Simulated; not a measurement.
One input, then a changed one: CuPd

First run: DFT, PBE, all-electron PAW with datasets made for the crystal, scalar-relativistic.

Command: `dft run input.yaml --threads 1 --pin off --max-ram 2048MiB --backend cpu --events-out ev --progress --plain --runs-dir out` It took 11 s on 1 thread of Arm Neoverse V1 (shared host), peak memory 0.53 GiB.

```yaml
crystal:
  lattice:
    - [2.98041717, 0.0, 0.0]
    - [0.0, 2.98041717, 0.0]
    - [0.0, 0.0, 2.98041717]
  atoms:
    - { symbol: Cu, position: [0.0, 0.0, 0.0] }
    - { symbol: Pd, position: [0.5, 0.5, 0.5] }
kpoints:
  mp_grid: { grid: [10, 10, 10] }
scf:
  occupations: { method: fermi_dirac, width: 0.05 }
hamiltonian:
  xc: pbe
  pseudopotentials: { kind: all_electron, datasets: crystal }
output:
  forces: true
  stress: true
  eigenvalues: true
  efg: { contact_densities: true }
```

The cell is Materials Project entry mp-1018029, used as a structure alone.

This run: the undistorted cell.

It converges in 11 SCF iterations at a pressure of 5.72 GPa.

The input is then changed:

```diff
 scf:
-  occupations: { method: fermi_dirac, width: 0.05 }
+  occupations: { method: fermi_dirac, width: 0.025 }
 hamiltonian:
```

Q: What does the second run give?

A: It converges in 10 SCF iterations at a pressure of 5.74 GPa, free energy +1.7 meV/atom against the first run's. Results part of its log:
```
SCF 1 converged in 10 iterations: F = -182341.194705 eV  dr2 = 4.62e-8
  Residual-converged pass: ⟨swp⟩=3.9  Hψ=2259  notcnv=0  max |occ|·‖R‖ = 5.2e-6 eV (tolerance 5.3e-6 eV)  dr2=4.37e-8  dr2_onsite=3.21e-8  max |Δocc| = 5.2e-10
  greatest PAW one-centre occupation: 0.947 electrons in one spin orbital (limit 2), on the Cu atom at site 0 (counted from 0), in its partial waves of l = 2
SCF converged after 10 iterations
Free energy (F): -182341.194705 eV
Harris-Foulkes:  -182341.194705 eV  (|F-HF|=5.67e-8)
Internal energy: -182341.192756 eV  (E = F + TS)
E sigma→0 (E₀):  -182341.193731 eV
Entropy (-TS):   -0.001949 eV (-0.974 meV/atom)
Past the cutoff: the bands carry plane waves up to 1.75 times it, of which those up to 1.5 times it add -0.000373 eV an atom, each by itself; the spheres take 0.000309 eV an atom off the energy for waves past 1.75 times it
By the cutoff:   a pressure is off by up to 0.009 GPa (1.2 times the spheres' own share and the shells' term, over an atom's volume, and 0.004 GPa: a bound that held against runs at twice the plane waves)
Past the cutoffs: a stress includes 0.0035 GPa for waves and charges beyond them, in addition to the slope of what the spheres take
In the spheres:  the bands' charges fall short by 9.9e-7 e at most (sound up to 1e-3), those of shells solved beside the bands by 6.1e-7 e (sound up to 5e-4)
Fermi energy:    19.051899 eV
--- Per-component energies (eV) ---
  E_band       = 350.810047
  E_kinetic    = 251.969440
  E_local      = -3502.394228  (includes V_loc(G=0)·N_el)
  E_nonlocal   = 246.086794
  E_hartree    = 1887.469569
  E_xc         = -111.753222
[... lines left out ...]
  The terms above E_closure are by the made datasets' own strengths, without shells solved beside the bands.
--- Forces (eV/Å), atoms counted from 1 ---
  atom   1  Cu    -0.00000000    -0.00000000    -0.00000000
  atom   2  Pd     0.00000000     0.00000000    -0.00000000
  max |Σ_I F_I| component: 7.23e-30 eV/Å
--- Stress (GPa, compression-positive) ---
        5.737426      -0.000000       0.000000
       -0.000000       5.737426       0.000000
        0.000000       0.000000       5.737426
  P = ⅓ Tr σ = 5.7374 GPa (57.374 kbar)
  It holds what live shells' own plane waves past their cutoff add
--- PAW observables at the nuclei: V_zz in 10²¹ V/m², potentials from the cell's mean, atoms counted from 1 ---
  atom   1  Cu V_zz =    -0.000000   η = 0.0000   by run symmetry: forbidden
            electrostatic potential = -3764.981233 V   contact ρ = 147632.454391 e/Å³
  atom   2  Pd V_zz =    -0.000000   η = 0.0000   by run symmetry: forbidden
            electrostatic potential = -7253.646817 V   contact ρ = 865658.769342 e/Å³
--- Band table (eV; the first three rows and the last of 56) ---
  k-point 0: bands = ["11.1962", "14.4669", "14.4669", "16.5923", "16.5923", "16.5923", "17.9286", "17.9286", "18.9110", "18.9110", "18.9110", "28.0078", "28.0078"]
  k-point 1: bands = ["11.3896", "14.5440", "14.5647", "16.5904", "16.5904", "16.6430", "17.8489", "17.9603", "18.7337", "18.7337", "18.8551", "26.8823", "28.4027"]
  k-point 2: bands = ["11.9495", "14.7678", "14.8195", "16.5953", "16.5953", "16.7900", "17.6176", "18.0489", "18.2993", "18.2993", "18.6945", "24.7146", "29.4838"]
  k-point 55: bands = ["15.1112", "15.1112", "15.1112", "16.4019", "16.4019", "16.4019", "17.8076", "17.8076", "18.8298", "18.8298", "25.4388", "27.0153", "27.0153"]
```
